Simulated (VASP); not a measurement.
Set up this calculation in VASP 6.6.1, as the native input.

| Property | Result |
| --- | --- |
| Task | band structure |
| Functional | LDA |
| Potentials or basis | VASP PAW LDA potentials, release 64 (As, Ga_d) |
| Cutoff | 520 eV |
| k mesh | 8 × 8 × 4 |
| Occupations | fermi-dirac, width 0.05 eV |
| Spin | no spin polarisation |
| Further INCAR settings | ALGO = Fast; EDIFF = 1e-06; NBANDS = 26 |

Crystal: GaAs.

```
As Ga
1.0
     3.99359    0.00000    0.00000
    -1.99680    3.45855    0.00000
     0.00000    0.00000    6.58611
As Ga
2 2
Direct
  0.66667 0.33333 0.87402
  0.33333 0.66667 0.37402
  0.66667 0.33333 0.49998
  0.33333 0.66667 0.99998
```

Measurements of this composition are mostly on another form, of space group No. 216.

These files were run (other wordings do the same):

POSCAR

```
GaAs
1.0
    3.9935904432      0.0000000000      0.0000000000
   -1.9967952216      3.4585507761      0.0000000000
    0.0000000000      0.0000000000      6.5861091900
As Ga
2 2
Direct
    0.6666666667      0.3333333333      0.8740159000
    0.3333333333      0.6666666667      0.3740159000
    0.6666666667      0.3333333333      0.4999841000
    0.3333333333      0.6666666667      0.9999841000
```

INCAR.step1

```
ALGO = Fast
EDIFF = 1E-6
ENCUT = 520
ISIF = 2
ISMEAR = -1
LASPH = T
LCHARG = T
LREAL = F
LWAVE = F
NBANDS = 26
NELM = 80
PREC = Accurate
SIGMA = 0.05
```

KPOINTS.step1

```
k-points
0
Gamma
  8 8 4
```

INCAR.step2

```
ALGO = Fast
EDIFF = 1E-6
ENCUT = 520
ICHARG = 11
ISIF = 2
ISMEAR = 0
LASPH = T
LCHARG = F
LREAL = F
LWAVE = F
NBANDS = 26
NELM = 80
PREC = Accurate
SIGMA = 0.05
```

KPOINTS.step2

```
path GMKGALHA,LM,KH
10
line-mode
reciprocal
 0.0000000000  0.0000000000  0.0000000000  G
 0.5000000000  0.0000000000  0.0000000000  M

 0.5000000000  0.0000000000  0.0000000000  M
 0.3333333333  0.3333333333  0.0000000000  K

 0.3333333333  0.3333333333  0.0000000000  K
 0.0000000000  0.0000000000  0.0000000000  G

 0.0000000000  0.0000000000  0.0000000000  G
 0.0000000000  0.0000000000  0.5000000000  A

 0.0000000000  0.0000000000  0.5000000000  A
 0.5000000000  0.0000000000  0.5000000000  L

 0.5000000000  0.0000000000  0.5000000000  L
 0.3333333333  0.3333333333  0.5000000000  H

 0.3333333333  0.3333333333  0.5000000000  H
 0.0000000000  0.0000000000  0.5000000000  A

 0.5000000000  0.0000000000  0.5000000000  L
 0.5000000000  0.0000000000  0.0000000000  M

 0.3333333333  0.3333333333  0.0000000000  K
 0.3333333333  0.3333333333  0.5000000000  H
```

Potentials or basis: VASP PAW LDA potentials, release 64 (As, Ga_d).

Run with:

```sh
$ cat potpaw_LDA.64/As/POTCAR potpaw_LDA.64/Ga_d/POTCAR > POTCAR
$ cp INCAR.step1 INCAR
$ cp KPOINTS.step1 KPOINTS
$ mpirun -np 1 vasp_std > vasp.out
$ cp INCAR.step2 INCAR
$ cp KPOINTS.step2 KPOINTS
$ mpirun -np 1 vasp_std > vasp.out
```

Results of the run:

The band gap on the k mesh is 0.29 eV, direct and the band gap along the path is 0.29 eV, direct.

Caveat: the log is that of the step along the path at fixed density, whose energy, stress, charges and moments have no meaning.

Run time: 100 s on 1 thread of AMD EPYC 9R45 (Zen 5) (shared host), peak memory 0.26 GiB.
